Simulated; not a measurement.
CdTe, DFT, PBEsol, all-electron PAW with datasets made for the crystal, scalar-relativistic, run on 2 threads of Intel(R) Xeon(R) Platinum 8488C (Sapphire Rapids) on a shared host.

Structure from Materials Project entry mp-1492 (possibly hypothetical), not relaxed further. The listed cell was then made from it by scaling, straining or moving an atom.

Command: `dft run input.yaml --threads 2 --pin off --max-ram 8192MiB --backend cpu --events-out ev --progress --plain --runs-dir out`

```yaml
crystal:
  lattice:
    - [4.5621652636, 0.0, 0.0]
    - [-2.2810826318, 3.9509510146, 0.0]
    - [0.0, 0.0, 10.3580670366]
  atoms:
    - { symbol: Cd, position: [0.0, 0.493627, 0.6666666667] }
    - { symbol: Cd, position: [0.506373, 0.506373, 0.0] }
    - { symbol: Cd, position: [0.493627, 0.0, 0.3333333333] }
    - { symbol: Te, position: [0.0, 0.497123, 0.1666666667] }
    - { symbol: Te, position: [0.502877, 0.502877, 0.5] }
    - { symbol: Te, position: [0.497123, 0.0, 0.8333333333] }
kpoints:
  mp_grid: { grid: [9, 9, 4] }
scf:
  occupations: { method: fermi_dirac, width: 0.03 }
hamiltonian:
  xc: pbesol
  pseudopotentials: { kind: all_electron, datasets: crystal }
output:
  forces: true
  stress: true
  eigenvalues: true
  efg: { contact_densities: true }
```

Question: How large is the problem that the program sets up?

Answer: 43 irreducible k-points, 1587 plane waves at Γ, 33 bands.

Question: About how long does it take, and how much memory does it use?

Answer: 27 s of wall time for 9 SCF iterations, with a peak of 1.2 GiB. Times on shared machines scatter by tens of per cent.

Question: And the same cell and mesh by frozen-core PAW, asked for forces, stress, eigenvalues, efg, write_density, write_potential, elf, on the same hardware?

Answer: 21 s, peak memory 0.74 GiB.
